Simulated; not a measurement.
YRh$_{2}$: pressure against volume

YRh$_{2}$, Fd-3m, a = 7.546 Å. The structure is a COD entry; whether it is the stable form wasn't checked. The program: PBE, PAW, 420 eV, Γ-centred 8×8×8 mesh on 6 atoms, Gaussian smearing 0.10 eV; no spin polarisation. Symmetry fixes shape and atoms, so the cell is only scaled; pressure is positive in compression.

```tsv
V (Å³/atom)	P (GPa)
15.757	26.36
16.294	18.01
16.831	10.97
17.368	5.02
17.906	0.00
18.443	?
18.980	-7.83
19.696	-11.74
```

Task: Take V0 = 17.906 Å³/atom, fit the third-order Birch–Murnaghan form to the other rows, and predict the missing pressure.

Result: With the Eulerian strain f = ½[(V0/V)^(2/3) − 1] and y = P/[3f(1 + 2f)^(5/2)], the form is the line y = B0 + 1.5 B0 (B0′ − 4) f. Rows (f, y): 0.04449, 159.6; 0.03246, 158.0; 0.02107, 156.5; 0.01027, 154.9; -0.01904, 151.1; -0.03077, 149.1. Means f = 0.009747, y = 154.87; Σ(Δf)² = 0.004322, ΣΔfΔy = 0.5962; the slope is their ratio. y = 153.5 + 138.0 f GPa, so B0 = 153.5 GPa and B0′ = 4 + 2 × (138.0)/(3 × 153.5) = 4.60. At V = 18.443, f = -0.00975, y = 152.15 and P = -4.24 GPa. The run gave -4.25 GPa, so the fit is 0.01 GPa too high, within twice the rms miss on the fitted rows (0.009 GPa).

Cost: 8 runs of about 1.4 core-minutes in all, on Arm Neoverse V2 (shared hosts).